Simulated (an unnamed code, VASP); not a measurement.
## Ti31O64 (V_Ti hop (3.8 A)): VASP beside the unnamed code

One calculation is typed for both programs; each brings its own data sets. How far apart do they land? The cell is taken from a series of runs on this material, whose earlier steps may have relaxed, scaled, displaced or heated it; both programs get it as it stands.

Program: the unnamed code. Level of theory: plane waves, with VASP 6.6.1 beside it; r2SCAN. Results are calculated unless marked as measured.

## 1. The structure

The cell holds 95 atoms: 31 Ti and 64 O. Its edges and angles: a = 10.660 Å, b = 10.660 Å, c = 9.558 Å, α = 90.0°, β = 90.0°, γ = 90.0°. It derives from TiO2 (TiO2 (I4_1/amd)). Nearest the centre at fractional (0.625, 0.625, 0.500): O80 at 0.46 Å, Ti26 at 1.83 Å, Ti28 at 2.28 Å, O90 at 2.70 Å, O73 at 2.70 Å, O86 at 2.73 Å, O89 at 2.75 Å, O58 at 2.75 Å. The cell carries charge −4.

## 2. VASP: single point, r2SCAN

A single point takes one fixed geometry, so differences don't come from the geometry; what else differs is listed under the comparison.

Lines of VASP's logs that name or quote its potential files are left out.

INCAR

```
SYSTEM = Ti31O64
PREC = Accurate
ENCUT = 580
EDIFF = 1E-06
NELM = 120
ISMEAR = 0
SIGMA = 0.01
LREAL = Auto
ALGO = Normal
METAGGA = R2SCAN
LASPH = .TRUE.
NELECT = 760
NBANDS = 448
LORBIT = 11
LWAVE = .FALSE.
LCHARG = .FALSE.
ISIF = 2
ISYM = 0
GGA_COMPAT = .FALSE.
EFERMI = MIDGAP
LMIXTAU = .TRUE.
NCORE = 2
```

POSCAR

```
Ti31O64
1.0
    7.5375864195      7.5375864195      0.0000000000
   -7.5375864195      7.5375864195      0.0000000000
    0.0000000000      0.0000000000      9.5583074700
Ti O
31 64
Direct
    0.9997728700      0.9993029400      0.9999364200
    0.9998519600      0.2500215700      0.5002114100
[... 5 atom lines left out ...]
    0.3752900000      0.3765558100      0.2496511000
[... 1 atom line left out ...]
    0.9998182900      0.7499926700      0.5000382500
    0.2538394700      0.5039312100      0.5048859100
[... 3 atom lines left out ...]
    0.3804510100      0.6306510400      0.7384236300
    0.3805151400      0.8691470900      0.2618333600
[... 1 atom line left out ...]
    0.4998957700      0.2499464200      0.5000488500
    0.7458093400      0.9959191300      0.5050848600
[... 2 atom lines left out ...]
    0.6244781600      0.3765965800      0.7506082700
[... 1 atom line left out ...]
    0.8744411100      0.3752742900      0.2510929900
[... 1 atom line left out ...]
    0.7459912900      0.5038300000      0.4951426300
[... 1 atom line left out ...]
    0.6189070900      0.6308135100      0.2617815200
    0.6188718700      0.8689956900      0.7384532300
    0.8731815400      0.6253348400      0.7505877600
    0.8731320700      0.8745177700      0.2495978300
[... 3 atom lines left out ...]
    0.3746006400      0.3741688600      0.4574789100
[... 15 atom lines left out ...]
    0.3706131500      0.8789606300      0.4518838000
    0.0013578500      0.4993473800      0.2071312600
    0.9997164200      0.7500776600      0.7070925500
    0.2470138900      0.4968435600      0.7117121500
[... 3 atom lines left out ...]
    0.3706964000      0.6209805900      0.5482106100
[... 1 atom line left out ...]
    0.9984980400      0.4994670500      0.7927640600
    0.9998981900      0.7500720700      0.2930652400
    0.2512707000      0.5013920100      0.2920197200
[... 4 atom lines left out ...]
    0.8756477200      0.3739603700      0.4566119900
[... 1 atom line left out ...]
    0.4997900600      0.2500164100      0.7071036700
    0.7528683800      0.0028654800      0.7117195200
    0.7506026400      0.2483895000      0.2071659600
[... 1 atom line left out ...]
    0.6250170100      0.3741893500      0.5428000000
[... 2 atom lines left out ...]
    0.5020825500      0.0024247100      0.7927429100
    0.4999517200      0.2500163100      0.2930602100
    0.7484062600      0.9985491600      0.2920371700
    0.7505168000      0.2514341900      0.7927602000
    0.6288323200      0.6207094600      0.4518830200
[... 2 atom lines left out ...]
    0.8755149300      0.8752025100      0.4574773100
    0.5020043400      0.4974895200      0.2074297500
    0.4996152800      0.7500026600      0.7460061500
    0.7484649700      0.5013513800      0.7081985400
    0.7523106000      0.7477630900      0.2074685900
    0.6280577800      0.6216955900      0.0357343800
    0.6288428200      0.8789365500      0.5482531200
    0.8755012200      0.6248120500      0.5427465600
[... 1 atom line left out ...]
    0.4977631700      0.4976277000      0.7927359700
    0.4998653600      0.7500499900      0.2540515900
    0.7531368200      0.4968230900      0.2887326100
    0.7521461100      0.7520584600      0.7927544600
```

KPOINTS

```
Points of the shifted mesh
1
Reciprocal
 0.2500000000  0.2500000000  0.2500000000 1
```

Potentials, in the order of the species: Ti_sv and O (PBE family, release 64).

Run with:

```
$ mpirun -np 8 vasp_std
```

Log:

```text
[banner, memory and clock lines left out]
running    8 mpi-ranks, on    1 nodes
[...]
|                                                                             |
|               ----> ADVICE to this user running VASP <----                  |
|                                                                             |
|     You enforced a specific xc type in the INCAR file but a different       |
|     [... a line on the potential file left out ...]
|     I HOPE YOU KNOW WHAT YOU ARE DOING!                                     |
|                                                                             |

 LDA part: xc-table for (None), standard interpolation
 POSCAR, INCAR and KPOINTS ok, starting setup
[...]
entering main loop
       N       E                     dE             d eps       ncg     rms          rms(c)
DAV:   1     0.138638028416E+05    0.13864E+05   -0.39601E+05   896   0.219E+03
DAV:   2     0.188956155297E+04   -0.11974E+05   -0.11504E+05   896   0.689E+02
DAV:   3    -0.120935595509E+04   -0.30989E+04   -0.29892E+04  1080   0.301E+02
DAV:   4    -0.154852374560E+04   -0.33917E+03   -0.33813E+03  1256   0.106E+02
DAV:   5    -0.157971372877E+04   -0.31190E+02   -0.31172E+02  1432   0.256E+01BRMIX: very serious problems
 the old and the new charge density differ
 old charge density:   756.00000 new  760.00002
    0.132E+02
DAV:   6    -0.118957914668E+04    0.39013E+03   -0.13589E+03  1248   0.106E+02    0.474E+01
DAV:   7    -0.110989453275E+04    0.79685E+02   -0.12690E+02  1064   0.216E+01    0.231E+01
DAV:   8    -0.116070414101E+04   -0.50810E+02   -0.22869E+01  1112   0.124E+01    0.844E+00
DAV:   9    -0.105794530778E+04    0.10276E+03   -0.24642E+01   960   0.122E+01    0.676E+00
[...]
DAV:  22    -0.107596462055E+04   -0.74245E-04   -0.40127E-05   952   0.164E-02    0.452E-03
DAV:  23    -0.107596463055E+04   -0.10001E-04   -0.59044E-06   912   0.624E-03    0.340E-03
DAV:  24    -0.107596462986E+04    0.68790E-06   -0.59739E-06   904   0.521E-03
   1 F= -.10759646E+04 E0= -.10759646E+04  d E =0.000000E+00
```

Hardware: 8 MPI ranks of Intel Xeon 6975P-C (Granite Rapids), shared host.

Parts of OUTCAR (step 2):

```text
  FREE ENERGIE OF THE ION-ELECTRON SYSTEM (eV)
  ---------------------------------------------------
  free  energy   TOTEN  =     -1075.9646298601 eV

  energy  without entropy=    -1075.9646298601  energy(sigma->0) =    -1075.96462986
```

The cell is charged against a uniform background.

The run ends at a pressure of 8.96 GPa, with forces up to 0.21 eV/Å.

## 3. The unnamed code: single point, r2SCAN

The unnamed code runs on its default PAW (the set named soft_2) files.

The same cell, functional and mesh now go to the unnamed code.

input.yaml

```yaml
crystal:
  lattice:
    - [7.53758642, 7.53758642, 0.0]
    - [-7.53758642, 7.53758642, 0.0]
    - [0.0, 0.0, 9.55830747]
  atoms:
    - { symbol: Ti, position: [-0.00022713, -0.00069706, -6.358e-05] }
    - { symbol: Ti, position: [-0.00014804, 0.25002157, 0.50021141] }
[... 5 atom lines left out ...]
    - { symbol: Ti, position: [0.37529, 0.37655581, 0.2496511] }
[... 1 atom line left out ...]
    - { symbol: O, position: [0.12512576, 0.3752454, 0.95868677] }
    - { symbol: O, position: [0.37568181, 0.12636214, 0.9568286] }
[... 3 atom lines left out ...]
    - { symbol: O, position: [0.2513331, -0.00153016, 0.7082087] }
    - { symbol: O, position: [0.24920465, 0.25150654, 0.20714407] }
[... 1 atom line left out ...]
    - { symbol: O, position: [0.12401911, 0.37412398, 0.54387994] }
    - { symbol: O, position: [0.37462963, 0.12567708, 0.54276384] }
[... 2 atom lines left out ...]
    - { symbol: O, position: [3.688e-05, 0.25014767, 0.29188122] }
[... 1 atom line left out ...]
    - { symbol: O, position: [0.24918123, 0.24841304, 0.79280729] }
[... 1 atom line left out ...]
    - { symbol: Ti, position: [-0.00018171, 0.74999267, 0.50003825] }
[... 1 atom line left out ...]
    - { symbol: Ti, position: [0.2544397, 0.74998062, -3.743e-05] }
    - { symbol: Ti, position: [0.12646405, 0.62530932, 0.249683] }
    - { symbol: Ti, position: [0.126453, 0.87460353, 0.75059698] }
    - { symbol: Ti, position: [0.38045101, 0.63065104, 0.73842363] }
[... 3 atom lines left out ...]
    - { symbol: O, position: [0.37160036, 0.62171764, 0.96480004] }
[... 15 atom lines left out ...]
    - { symbol: Ti, position: [0.74580934, -0.00408087, 0.50508486] }
    - { symbol: Ti, position: [0.74924551, 0.24986345, -5.564e-05] }
    - { symbol: Ti, position: [0.62443828, 0.1232059, 0.24958698] }
    - { symbol: Ti, position: [0.62447816, 0.37659658, 0.75060827] }
[... 3 atom lines left out ...]
    - { symbol: O, position: [0.62396503, 0.37343566, 0.95681925] }
[... 1 atom line left out ...]
    - { symbol: O, position: [0.87564772, 0.37396037, 0.45661199] }
    - { symbol: O, position: [0.49759301, 0.00243799, 0.20746383] }
    - { symbol: O, position: [0.49979006, 0.25001641, 0.70710367] }
[... 4 atom lines left out ...]
    - { symbol: O, position: [0.87567476, 0.12583363, 0.54385315] }
[... 1 atom line left out ...]
    - { symbol: O, position: [0.50208255, 0.00242471, 0.79274291] }
    - { symbol: O, position: [0.49995172, 0.25001631, 0.29306021] }
    - { symbol: O, position: [0.74840626, -0.00145084, 0.29203717] }
[... 1 atom line left out ...]
    - { symbol: Ti, position: [0.49988355, 0.50452251, -8.514e-05] }
[... 2 atom lines left out ...]
    - { symbol: Ti, position: [0.61890709, 0.63081351, 0.26178152] }
    - { symbol: Ti, position: [0.61887187, 0.86899569, 0.73845323] }
    - { symbol: Ti, position: [0.87318154, 0.62533484, 0.75058776] }
    - { symbol: Ti, position: [0.87313207, 0.87451777, 0.24959783] }
    - { symbol: O, position: [0.62883232, 0.62070946, 0.45188302] }
[... 2 atom lines left out ...]
    - { symbol: O, position: [0.87551493, 0.87520251, 0.45747731] }
    - { symbol: O, position: [0.50200434, 0.49748952, 0.20742975] }
    - { symbol: O, position: [0.49961528, 0.75000266, 0.74600615] }
    - { symbol: O, position: [0.74846497, 0.50135138, 0.70819854] }
    - { symbol: O, position: [0.7523106, 0.74776309, 0.20746859] }
    - { symbol: O, position: [0.62805778, 0.62169559, 0.03573438] }
    - { symbol: O, position: [0.62884282, 0.87893655, 0.54825312] }
    - { symbol: O, position: [0.87550122, 0.62481205, 0.54274656] }
[... 1 atom line left out ...]
    - { symbol: O, position: [0.49776317, 0.4976277, 0.79273597] }
    - { symbol: O, position: [0.49986536, 0.75004999, 0.25405159] }
    - { symbol: O, position: [0.75313682, 0.49682309, 0.28873261] }
    - { symbol: O, position: [0.75214611, 0.75205846, 0.79275446] }
total_charge: -4
basis:
  ecutwfc: 500
  xc_grid: 2
hamiltonian:
  xc: r2scan
kpoints:
  mp_grid: { grid: [1, 1, 1], shift: [0.25, 0.25, 0.25] }
scf:
  occupations: { method: fixed }
  max_iter: 120
output:
  forces: true
  eigenvalues: true
checkpoint:
  write: "../qm4.start.r2scan.run"
  compress: false
  write_wavefunctions: false
  write_every: 100000
```

Run with:

```
$ dft run input.yaml --threads 32 --pin off --max-ram 84787MiB --backend cuda --events-out ev --progress --plain --runs-dir out --max-vram 78GiB
```

Log:

```text
Engine: dft, aarch64-unknown-linux-gnu
[...]
Pseudopotential: Ti, paw, valence charge 12, recommended cutoff 500 eV (meta_gga), Ti.paw
Pseudopotential: O, paw, valence charge 6, recommended cutoff 500 eV (meta_gga), O.paw
Functional definition: r2SCAN
[...]
Crystal: 95 atoms, lattice volume = 1086.114 Å³
Basis set: ecut = 500 eV, 27579 PW (Γ), exchange–correlation on 160×160×144 points (8 copies of the dense FFT grid, shifted against one another)
Bands: 475, of which v1, the nominal top of the filled ones, is band 380 counted from 1 (379 counted from 0)
[...]
Space group: P1 (ITA 1), of the structure as read, at distance tolerance 1.0e-4 Å
k-points: 1
[...]
Functional: x = r2scan, c = r2scan; τ floored in thin density (d = 2e-4 eV/Å³)
SCF iter   1: F=—  HF=-114135.085193 eV  |F-HF|=—  |Δ(HF+E_count)|=         —  Δρ=3.34e-2  dr2=1.51e1  dr2_τ=6.77e0  ethr=1.77e-3  ⟨swp⟩=3.0  Hψ=1534  notcnv=0  defer=90
[...]
SCF iter   2: F=—  HF=-114134.227607 eV  |F-HF|=—  |Δ(HF+E_count)|=   8.58e-1  Δρ=1.56e-2  dr2=1.49e0  dr2_τ=6.50e-1  ethr=1.77e-3  ⟨swp⟩=3.0  Hψ=935  notcnv=0  defer=87
[...]
automatic band count: iteration 3 solves 440 bands in place of 475: the levels show a gap, and the empty bands left out lie too high to hold charge; the band table lists the bands solved (type scf.n_e [...]
[...]
SCF iter   9: F=—  HF=-114133.998579 eV  |F-HF|=—  |Δ(HF+E_count)|=   4.58e-3  Δρ=1.45e-5  dr2=2.07e-6  dr2_τ=2.29e-7  ethr=4.82e-9  ⟨swp⟩=2.0  Hψ=666  notcnv=0  defer=54
SCF iter  10: F=—  HF=-114133.998580 eV  |F-HF|=—  |Δ(HF+E_count)|=   9.46e-7  Δρ=9.56e-6  dr2=9.24e-7  dr2_τ=1.20e-7  ethr=2.72e-10  ⟨swp⟩=2.0  Hψ=644  notcnv=0  defer=54
[...]
SCF 1 converged in 11 iterations: F = -114133.998580 eV  dr2 = 7.08e-8
[...]
SCF converged after 11 iterations
[...]
--- Band table (eV) ---
[...]
```

Run time: 1.6 s. Hardware: 1 × NVIDIA GB200 (shared by up to 2 runs) with 32 threads of Arm Neoverse V2, shared host; peak memory 1.4 GiB.

## 4. Side by side

Known differences besides the potentials themselves: VASP keeps PBE cores, the unnamed code makes them for the functional; fixed occupations in the unnamed code, narrow Gaussian smearing in VASP; the cutoff is 500 eV in the unnamed code and 580 eV in VASP (PREC = Accurate, projectors in real space); in our runs with r2SCAN, forces from VASP's data set Ti_sv part from the unnamed code's all-electron ones, so neither program is the reference here. Total energies have different zeros and are not compared.

Compared:

| quantity | unnamed code | VASP | difference |
| --- | --- | --- | --- |
| gap on the k mesh (eV) | 2.917 | 2.936 | -0.018 |

Forces on 7 of the 95 atoms, those with the largest forces and the largest differences (eV/Å; atoms numbered as in POSCAR):

| atom | unnamed code x, y, z | VASP x, y, z |
| --- | --- | --- |
| Ti15 | 0.003, 0.128, -0.042 | 0.004, 0.060, 0.055 |
| Ti16 | 0.125, 0.001, 0.045 | 0.056, 0.002, -0.052 |
| Ti28 | -0.116, -0.002, 0.045 | -0.045, -0.002, -0.049 |
| O51 | 0.001, 0.000, 0.051 | 0.141, -0.001, 0.158 |
| O58 | 0.001, 0.001, -0.051 | 0.000, 0.143, -0.157 |
| O80 | -0.003, 0.000, 0.049 | -0.145, -0.002, 0.156 |
| O89 | 0.000, -0.001, -0.048 | -0.001, -0.146, -0.154 |

The forces differ by 34 meV/Å r.m.s., which is 92.1 % of the r.m.s. force of 0.037 eV/Å (both taken over all components). A gap on the mesh is an upper bound, since the band edges may lie between its points. The cell carries a charge of -4 e against a uniform background, so its pressure also hangs on how the neutralising background is counted, and in a defect's cell a gap may be the spacing between its levels.

## 5. What came out

```
r.m.s. force difference (single point, r2SCAN) : 34 meV/Å
```

**Reading.** The r.m.s. force difference is 34 meV/Å (single point, r2SCAN), beyond the 12 meV/Å picked in this series as the mark of a large difference. What causes the difference of the single point, r2SCAN pair stays open here. Such differences can come from data sets, numerical settings and the points named under the comparisons, not from the functional's error against experiment.

[Lines on the potential files, build, host, timing and source positions are cut from VASP's logs without a mark.]

[Logs are printed without paths, hosts, clocks, repeated set-up lines and the standing remarks that a program may print on its own settings, such as how far it seeks lower states.]

[Hosts, paths, dates, database ids (printed as entryN), source tags and the programs' standing remarks are cut or masked in the printed files.]

[VASP runs that did not converge can be left out without a line of their own.]
